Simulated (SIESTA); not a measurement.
## Mg3Si in SIESTA: the effect of basis

The system is Mg3Si.

```
CELL_PARAMETERS angstrom
3.12725 0.00000 0.00000
0.00000 4.93519 0.00000
0.00000 0.00000 5.19634
ATOMIC_POSITIONS crystal
Si 0.50000 0.00000 0.16437
Mg 0.50000 0.50000 0.84138
Mg 0.00000 0.50000 0.32648
Mg 0.00000 0.00000 0.66778
```

The cell comes from a database or a generator and needn't be the stable form of this composition.

Alike in all runs:

- Program: SIESTA 5.4.2
- Task: band structure
- Functional: PBEsol
- Potentials or basis: PseudoDojo 0.4 standard (PBEsol files)
- Grid cutoff: 800 Ry
- Energy shift: 0.003 Ry
- k mesh: 9 × 6 × 5
- Occupations: fermi-dirac, width 0.05 eV
- Spin: no spin polarisation

```tsv
basis	pressure (GPa)	largest force (eV/Å)
SZP	1.7	0.05
DZP	?	?
TZP	0.2	0.03
TZDP	-0.5	0.05
```

Task: What does the run with basis DZP give?

Result: Pressure 0.6 GPa; largest force 0.04 eV/Å.

Caveats: the basis of atomic orbitals isn't converged, which shifts pressures, moduli and gaps.

Run times: 4 timed runs behind this (PBEsol band structure; inputs of 4 atoms) needed 52 s to 1.8 min of wall time each, on one thread of Arm Neoverse V1. Launch command of the longest: `siesta Mg3Si.fdf > Mg3Si.out 2>&1`. The hosts were shared, so the times are rough.
